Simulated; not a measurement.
**Strain and the gap of SnS2 (P-3m1)**

SnS2 (started from an entry of an open crystallographic database), relaxed with r2SCAN+rVV10. The symmetry is P-3m1 (No. 164, trigonal); a = 3.661 Å, c = 5.962 Å in the conventional setting, 23.06 Å³ an atom. Around Sn lie 6 S at 2.57 Å; around S lie 3 Sn at 2.57 Å.

The axes x, y and z are those of this cell:
```yaml
crystal:
  lattice:
    - [3.66076, 0.00000, 0.00000]
    - [-1.83038, 3.17031, 0.00000]
    - [0.00000, 0.00000, 5.96180]
  atoms:
    - { symbol: Sn, position: [0.00000, 0.00000, 0.00000] }
    - { symbol: S, position: [0.33333, 0.66667, 0.24559] }
    - { symbol: S, position: [0.66667, 0.33333, 0.75441] }
```

Unstrained: With PBE the valence top lies at Γ–K (0.23 of the way from Γ) and the conduction bottom at k = (0, 0.464, 0.323), 1.432 eV higher; the smallest vertical gap, at k = (0, -1/2, 1/4), is 1.917 eV. The r2SCAN gap is indirect, 1.750 eV (Γ–K (0.23 of the way from Γ) to k = (0, 0.464, 0.323)), below the direct gap of 2.249 eV at k = (0, -1/2, 1/4). With HSE06 the valence top lies at Γ–K (0.23 of the way from Γ) and the conduction bottom at k = (0, 0.464, 0.323), 2.315 eV higher; the smallest vertical gap, at k = (0, -1/2, 1/4), is 2.766 eV. Meshes: PBE 12×12×4, r2SCAN 12×12×4, HSE06 6×6×4. Strains are changes of length per length. After each strain the atoms were relaxed again with r2SCAN+rVV10 within the symmetry that the strain leaves, so tilts or polar shifts that break it weren't tested; points keep the names that they have in the unstrained zone. No spin polarisation and no zero-point or thermal motion.

Changes of the least gap in eV (an overlap counts as a negative gap):
```tsv
strain	volume change (%)	space group	PBE	r2SCAN	HSE06
uniaxial +3.47 % along y	+3.5	C2/m	-0.197	-0.218	-0.199
epitaxial +5.42 % in the xy plane, free normal strain -5.06 %	+5.5	P-3m1	-0.866	-0.836	-0.918
```

Uniaxial +3.47 % along y, other directions held. HSE06: the gap goes from 2.315 to 2.116 eV (-0.199 eV); the edges go from Γ–K (0.23) → (0, 0.464, 0.323) to Γ → (-0.464, 0.003, 0.292). Stress change with PBE, compression positive: xx -1.13, yy -4.06, zz -0.59, yz -0.07 GPa.

Epitaxial +5.42 % in the xy plane, free normal strain -5.06 %. HSE06: the gap goes from 2.315 to 1.397 eV (-0.918 eV); it turns from indirect (Γ–K (0.23) → (0, 0.464, 0.323)) to direct (Γ). Stress change with PBE, compression positive: xx -6.74, yy -6.74, zz -0.64 GPa.

Spin-orbit coupling is left out, which matters wherever the heavy atoms make up the band edges.

Where an edge lies off the special points, it is a point of the mesh or the k point where a search put PBE's edge or least direct gap, reused for the other functionals, whose own edges may lie a little apart.

Coordinates of k points refer to the reciprocal vectors of the primitive cell of the runs.

The meshes of the hybrids are coarse, so their gaps aren't converged to the digits shown.

Wall times with 3 atoms in the input: PBE single point (3 runs), 1.6 to 3.2 s each; r2SCAN single point (3 runs), 3.6 to 7.7 s each; HSE06 single point (3 runs), 42 to 61 s each. They ran on 4 threads of Arm Neoverse V1. Launch command: `dft run input.yaml --threads 4 --pin off --max-ram 5529MiB --backend cpu --events-out ev --progress --plain --runs-dir out`. The times give a sense of scale, and aren't a controlled comparison. The hosts were shared, so the times are rough. The program was a development build.
